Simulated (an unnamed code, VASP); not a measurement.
# Si24ClO47 (Cl_O) in two plane-wave programs, part 2 of 2

Wanted: the spread between two codes on one cell, functional and k mesh. Of the first pair: The structure shown is the start of the unnamed-code relaxation below; VASP solves that cell, so the two are compared at the walk's first step.

VASP 6.6.1 and the unnamed code.

So far. Step 3 (VASP: single point, HSE06, start cell, pair 1): The run ends at a pressure of 2.40 GPa, with forces up to 0.15 eV/Å.

## 6. VASP: single point, HSE06, relaxed atoms in a fixed cell, pair 2

Level of this step: HSE06; plane waves and PAW (Si, O, Cl) (VASP).

The same cell, functional and mesh now go to VASP, with its own data sets.

The run reads the wave functions of an earlier VASP run, which isn't shown here.

INCAR reads:

```
SYSTEM = Si24ClO47
PREC = Accurate
ENCUT = 520
EDIFF = 1E-06
NELM = 100
ISMEAR = 0
SIGMA = 0.01
LREAL = Auto
ALGO = Normal
LHFCALC = .TRUE.
AEXX = 0.25
GGA = PE
HFSCREEN = 0.208
LASPH = .TRUE.
NELECT = 386
NBANDS = 243
PRECFOCK = Fast
LORBIT = 11
LWAVE = .FALSE.
LCHARG = .FALSE.
ISIF = 2
```

POSCAR reads:

```
Si24ClO47
1.0
    9.8422041400      0.0000000000      0.0000000000
   -4.9211020600      8.5235988000      0.0000000000
    0.0000000000      0.0000000000     10.8330695200
Si O Cl
24 47 1
Direct
    0.2667519470      0.2772263706      0.9928186358
    0.0152322960      0.2334767389      0.3275961537
    0.2521773864      0.0214134472      0.1607373001
    0.2695531858      0.2278849517      0.4893856469
    0.0014333948      0.2513944252      0.8222536374
    0.2181734598      0.9737522860      0.6721577765
    0.2501514436      0.7640214245      0.0091133834
    0.0230896026      0.7475936674      0.3364176052
    0.2541806341      0.5116824813      0.1691713038
    0.2605493951      0.7339425596      0.5107607632
    0.9899391334      0.7028375230      0.8247772505
    0.1817865666      0.5613392936      0.6830892452
    0.7616845561      0.2679318963      0.9929765100
    0.5282169618      0.2360747035      0.3244012963
    0.7411482087      0.0010601741      0.1593706655
    0.7818709306      0.2600591078      0.4944974056
    0.4883109836      0.2232070360      0.8254989342
    0.7382019255      0.9955083312      0.6678212980
    0.7513729288      0.7545131382      0.9885909915
    0.5127455068      0.7418868507      0.3339311873
    0.7443479840      0.5157282425      0.1656784337
    0.7741187295      0.7588994847      0.5013421134
    0.4820205624      0.7427609320      0.8346983467
    0.7231507638      0.4784039561      0.6627278523
    0.1432291492      0.1921408997      0.3822129005
    0.3020271664      0.4420636457      0.0526019583
    0.0942946358      0.3740341784      0.2289244099
    0.2131886530      0.1508369874      0.1050480851
    0.4180271216      0.1001340299      0.2312354951
    0.4224481127      0.2289359994      0.4392605859
    0.1333009859      0.2258961161      0.8891667612
    0.0681877560      0.3705467499      0.7062395258
    0.1965109747      0.1078805349      0.6011639583
    0.3528507949      0.0558744448      0.7771035593
    0.4223477951      0.2960813498      0.9276496593
    0.1336090774      0.6886917465      0.3981644643
    0.2756827273      0.9320931099      0.0482435381
    0.1172697683      0.9041046674      0.2537720113
    0.2312338181      0.6551557308      0.1272899150
    0.3911372104      0.5764885839      0.2710235288
    0.4281757723      0.7848650624      0.4423382950
    0.0893190689      0.6766657034      0.9371558196
    0.2798496499      0.8949214484      0.5716207397
    0.0551939668      0.8657165144      0.7399090764
    0.0851570166      0.6428660116      0.7216336694
    0.3332160682      0.5975289189      0.7705977208
    0.4116894151      0.8067033538      0.9390066560
    0.6663950857      0.2102520018      0.3763082850
    0.7786372438      0.4188873933      0.0632098042
    0.6006480113      0.4013458805      0.2546264217
    0.7158443319      0.1344039466      0.0964942376
    0.8801672554      0.0789856773      0.2611271545
    0.9472738280      0.2884840079      0.4411444815
    0.6251250615      0.2038402523      0.8900588301
    0.8002499062      0.4147341699      0.5607179836
    0.5543373079      0.3353751902      0.7054096365
    0.7091891883      0.1195300789      0.5926852751
    0.8684756025      0.0825795449      0.7727199661
    0.9249865207      0.3108834794      0.9266368793
    0.6545317595      0.7235877260      0.3887449020
    0.7876039579      0.9189931831      0.0524077306
    0.5822613171      0.8781527115      0.2301953184
    0.6925313940      0.6289984566      0.1016114362
    0.8982991957      0.6085671102      0.2502860769
    0.9383186616      0.7898808155      0.4451585140
    0.6030630510      0.6970776302      0.8949724480
    0.8001080612      0.9124431827      0.5734507989
    0.5737582042      0.8739683229      0.7299016946
    0.7021889557      0.6115109347      0.5932640173
    0.8190662925      0.5465966567      0.7872213546
    0.9032342545      0.7720013669      0.9260587627
    0.3532193132      0.4501115928      0.5464818279
```

KPOINTS reads:

```
Automatic mesh
0
Gamma
1 1 1
0 0 0
```

The projector-augmented-wave data sets are Si, O and Cl (PBE family, release 64).

Command:

```console
$ export OMP_NUM_THREADS=3
$ mpirun -np 1 vasp_gam
```

Output:

```text
[... set-up lines as in an earlier step ...]
 entering main loop
       N       E                     dE             d eps       ncg     rms          rms(c)
DAV:   1    -0.683703955004E+03   -0.68370E+03   -0.11379E+01   556   0.865E+00    0.156E+01
DAV:   2    -0.683796731885E+03   -0.92777E-01   -0.49226E-01   572   0.147E+00    0.114E+01
DAV:   3    -0.683760131385E+03    0.36600E-01   -0.41463E-02   572   0.434E-01    0.688E+00
DAV:   4    -0.683752172982E+03    0.79584E-02   -0.14587E-02   564   0.235E-01    0.392E+00
[...]
DAV:   9    -0.683748677019E+03    0.19566E-04   -0.17149E-05   580   0.133E-02    0.232E-01
DAV:  10    -0.683748672904E+03    0.41154E-05   -0.61375E-06   564   0.869E-03    0.131E-01
DAV:  11    -0.683748672633E+03    0.27071E-06   -0.19516E-06   388   0.580E-03
   1 F= -.68374867E+03 E0= -.68374867E+03  d E =-.158130E-18
```

From OUTCAR (step 6):

```text
  Total       17.1303996     22.2824911     19.6857480      0.3794595      5.8157822     -0.1647350
  in kB       30.2002945     39.2832514     34.7052842      0.6689738     10.2530202     -0.2904220
  external PRESSURE =      34.7296100 kB  Pullay stress =       0.0000000 kB

 POSITION                                       TOTAL-FORCE (eV/Angst)
 -----------------------------------------------------------------------------------
      1.26117      2.36297     10.75527         0.004491      0.017985     -0.009846
     -0.99904      1.99006      3.54887         0.018983     -0.020753     -0.004612
      2.37660      0.18252      1.74128        -0.016521      0.008005      0.009046
      1.53155      1.94240      5.30155        -0.026549      0.126234      0.056001
     -1.22303      2.14279      8.90753         0.032488     -0.045037      0.009227
     -2.64463      8.29987      7.28153        -0.023581      0.032961     -0.017347
     -1.29779      6.51221      0.09873         0.005143      0.033416      0.032731
     -3.45173      6.37219      3.64444        -0.008648     -0.003569     -0.029967
     -0.01634      4.36138      1.83264        -0.017856     -0.014868      0.003574
     -1.04743      6.25583      5.53311         0.033444     -0.001323      0.017316
      6.28445      5.99071      8.93487        -0.027996     -0.003281      0.021942
     -0.97323      4.78463      7.39995         0.036101     -0.015129     -0.041969
      6.17813      2.28374     10.75698        -0.002533      0.021378      0.013719
      4.03707      2.01221      3.51426         0.022707     -0.024454      0.012004
[...]
-----------------------------------------------------------------------------------
    total drift:                               -0.004693      0.005347      0.020613

  FREE ENERGIE OF THE ION-ELECTRON SYSTEM (eV)
  ---------------------------------------------------
  free  energy   TOTEN  =      -683.7486726329 eV

  energy  without entropy=     -683.7486726329  energy(sigma->0) =     -683.74867263

[... 1 part as in an earlier step ...]

[... 2 further parts left out ...]
[key lines of the parts left out:]
E-fermi :   1.6691
```

The run ends at a pressure of 3.47 GPa, with forces up to 0.14 eV/Å.

## 7. Comparison

Compared:

```
              quantity  unnamed  VASP  difference
gap on the k mesh (eV)   6.141  6.170      -0.029
```

Forces on 7 of the 72 atoms, those with the largest forces and the largest differences (eV/Å; atoms numbered as in POSCAR):

```
atom        unnamed x, y, z            VASP x, y, z
 Si4   -0.008, 0.007, 0.014    -0.027, 0.126, 0.056
 Si5   0.002, -0.010, 0.001    0.032, -0.045, 0.009
Si12    0.000, 0.004, 0.013   0.036, -0.015, -0.042
Si24   0.003, -0.005, 0.000  -0.031, -0.009, -0.037
 O30  0.004, -0.012, -0.016   0.011, -0.009, -0.052
 O45  -0.011, 0.000, -0.003    -0.057, 0.025, 0.017
Cl72   -0.012, 0.011, 0.014  -0.001, -0.082, -0.016
```

The forces differ by 20 meV/Å r.m.s., where the r.m.s. force is 0.006 eV/Å in the unnamed code and 0.022 eV/Å in VASP: the atoms lie near their places of rest in the unnamed code, so a percentage would say little (all taken over all components). A gap on the mesh is an upper bound, since the band edges may lie between its points. The cell carries a charge of -1 e against a uniform background, so its pressure also hangs on how the neutralising background is counted, and in a defect's cell a gap may be the spacing between its levels.

## 8. Results

- r.m.s. force difference (single point, HSE06, start cell, pair 1): 20 meV/Å
- r.m.s. force difference (single point, HSE06, relaxed atoms in a fixed cell, pair 2): 20 meV/Å

In words: The r.m.s. force difference is 20 meV/Å (single point, HSE06, relaxed atoms in a fixed cell, pair 2), beyond the 12 meV/Å picked in this series as the mark of a large difference. What causes the difference of the single point, HSE06, start cell, pair 1 pair stays open here. What causes the difference of the single point, HSE06, relaxed atoms in a fixed cell, pair 2 pair stays open here. How closely two codes agree says nothing of how well the functional describes the real material.

[Lines on the potential files, build, host, timing and source positions are cut from VASP's logs without a mark.]

[Logs are printed without paths, hosts, clocks, repeated set-up lines and the standing remarks that a program may print on its own settings, such as how far it seeks lower states.]

[Hosts, paths, dates, database ids (printed as entryN), source tags and the programs' standing remarks are cut or masked in the printed files.]

[VASP runs that did not converge can be left out without a line of their own.]
